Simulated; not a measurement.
Runs of the program on KMnF3. The structure is cubic, space group Pm-3m (No. 221). Conventional cell: a = 4.189 Å, b = 4.189 Å, c = 4.189 Å, α = 90.00°, β = 90.00°, γ = 90.00°. Mn (site symmetry m-3m) has 6 F at 2.09 Å as nearest neighbours. K (site symmetry m-3m) is surrounded by 12 F at 2.96 Å. F (site symmetry 4/mmm) is surrounded by 2 Mn at 2.09 Å.

```tsv
spin	fixed moment (μB)	pressure (GPa)	moment (μB)
collinear, ferromagnetic start	5.0	(b)	5.00
collinear, ferromagnetic start	4.0	-1.1	4.00
collinear, program default start	0.0	-7.5	0.00
collinear, ferromagnetic start	2.0	-6.2	2.00
collinear, ferromagnetic start	6.0	(a)	6.00
```

Alike in all rows: task single point; level PBE; potentials or basis built-in PAW; cell as given; k mesh 5 × 5 × 5; cutoff (eV) 420; smearing fermi-dirac 0.05 eV.

Q: Estimate the missing entries.

A: (a) 11.5; (b) 3.1.

Caveats: the total moment is fixed, so each spin has its own Fermi level; the thresholds are loose for stress; a cell with one magnetic atom can't hold antiferromagnetic order, which such compounds often take (some runs).

Timing: 5 timed runs behind this (PBE single point; inputs of 5 atoms) took 1.2 to 2 s of wall time each (median 1.6 s), on 2 threads of Intel Xeon Platinum 8488C (Sapphire Rapids). The hosts were shared, and the program was a development build.
